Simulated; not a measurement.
## Settings compared: SrPd5

The command:

```bash
dft run input.yaml --threads 1 --pin off --max-ram 2560MiB --backend cpu --events-out ev --progress --plain --runs-dir out
```

input.yaml:

```yaml
crystal:
  lattice:
    - [2.733034, 4.733749, 0.0]
    - [-2.733034, 4.733749, 0.0]
    - [0.0, 0.0, 4.459775]
  atoms:
    - { symbol: Pd, position: [0.3333, 0.3334, 0.0] }
    - { symbol: Pd, position: [0.6666, 0.6667, 0.0] }
    - { symbol: Pd, position: [0.5, 0.5, 0.5] }
    - { symbol: Pd, position: [0.5, 0.0, 0.5] }
    - { symbol: Pd, position: [0.0, 0.5, 0.5] }
    - { symbol: Sr, position: [0.0, 0.0, 0.0] }
  symmetry: { tolerance: 0.0003 }
kpoints:
  mp_grid: { grid: [4, 4, 4], shift: [0, 0, 0] }
magnetization:
  spin_polarized: false
scf:
  occupations: { method: fermi_dirac }
hamiltonian:
  pseudopotentials: { kind: paw }
  xc: pbe
basis:
  ecutwfc: 420
output:
  forces: true
  stress: true
  eigenvalues: true
```

Origin of the cell: a database entry, scaled a little.

The smearing width isn't typed, so it takes its default of 0.1 eV.

Output of this run (shortened):

```
SCF iter   1: F=—  HF=-38410.759546 eV  Δρ=7.32e-3  dr2=6.80e-2  defer=6
SCF iter   2: F=—  HF=-38410.797446 eV  Δρ=1.15e-2  dr2=1.90e-1  defer=18
SCF iter   3: F=—  HF=-38410.760802 eV  Δρ=9.59e-4  dr2=1.41e-3  defer=18
SCF iter   4: F=—  HF=-38410.760309 eV  Δρ=5.22e-4  dr2=4.51e-4  defer=18
SCF iter   5: F=—  HF=-38410.760218 eV  Δρ=1.20e-4  dr2=1.78e-5  defer=18
SCF iter   6: F=—  HF=-38410.760137 eV  Δρ=2.62e-5  dr2=7.05e-7  defer=13
SCF iter   7: F=-38410.760137 eV  HF=-38410.760137 eV  Δρ=4.42e-6  dr2=2.63e-8
SCF 1 converged in 7 iterations: F = -38410.760137 eV  dr2 = 2.63e-8
SCF converged after 7 iterations
Free energy (F): -38410.760137 eV
Harris-Foulkes:  -38410.760137 eV  (|F-HF|=1.59e-8)
Internal energy: -38410.607012 eV  (E = F + TS)
E sigma→0 (E₀):  -38410.683574 eV
Entropy (-TS):   -0.153125 eV (-25.521 meV/atom)
Fermi energy:    14.608083 eV
--- Per-component energies (eV) ---
  E_band       = -1151.217229
  E_kinetic    = 2817.195963
  E_local      = -12831.964368  (includes V_loc(G=0)·N_el)
  E_nonlocal   = 1287.510501
  E_hartree    = 5243.629342
  E_xc         = -1016.661242
  E_vxc        = -1219.838590  (∫ρ·V_xc dr)
  E_paw        = -21447.442137  (= ΣΔE_a)
  E_vpaw       = -1691.360760  (= ΣTr[D̂ρ^β])
  E_aug_tail   = 0.001066  (compensation charges beyond the density's cutoff)
  E_ewald      = -12462.876138
  E_smearing   = -0.153125  (= −TS)
  Σ components = -38410.760137   (vs F -38410.760137, Δ=0.00e0)
--- Forces (eV/Å), atoms counted from 1 ---
  atom   1  Pd     0.000000     0.000000     0.000000
  atom   2  Pd     0.000000    -0.000000     0.000000
  atom   3  Pd     0.000000     0.000000     0.000000
  atom   4  Pd    -0.000000     0.000000     0.000000
  atom   5  Pd     0.000000    -0.000000     0.000000
  atom   6  Sr    -0.000000     0.000000     0.000000
  max |Σ_I F_I| component: 4.63e-18 eV/Å
--- Stress (GPa, compression-positive) ---
       -0.391188       0.000000       0.000000
       -0.000000      -0.391188       0.000000
        0.000000       0.000000      -1.306173
  P = ⅓ Tr σ = -0.6962 GPa (-6.962 kbar)
```

The same input was run again with these changes:

1. `hamiltonian.hubbard` default → { sites: [{ species: Pd, l: d, u_eff: 8.0 }], double_counting: amf }
2. `basis.xc_grid` default → 4; `hamiltonian.xc` pbe → pbesol; `scf.n_extra_bands` default → 16
3. `scf.occupations.method` fermi_dirac → tetrahedron_uncorrected; `magnetization` { spin_polarized: false } → { spin_polarized: true } (starts: random); typed moments: Pd1 -2, Pd2 1, Pd3 -1, Pd4 4, Pd5 -1, Sr6 -1
4. `crystal.lattice` scaled; `scf.max_iter` default → 75

```
 run        end  SCF iterations  P (GPa)  max force component (eV/Å)  moment (μB)  ΔE(σ→0) (meV/atom)
base  converged               7    -0.70                       0.000            –                   0
   1  converged              14    -0.71                       0.000            –                   –
   2  converged               7    -6.75                       0.000            –                   –
   3  converged              20    -0.50                       0.001         0.00               21.64
   4  converged               9    -0.66                       0.000            –                   –
```

Energies are compared only where functional, datasets, charge and starting cell are the same.

Not properties of the system: run 4 (a lattice typed in bohr).

Caveats of the base run: the k mesh is coarse if the cell is a metal.

Run 3: a starting moment was lost.

Time of the base run: 2.6 s on 1 thread of Intel(R) Xeon(R) Platinum 8559C (Emerald Rapids) (shared host), peak memory 0.45 GiB, from the program's own first density.
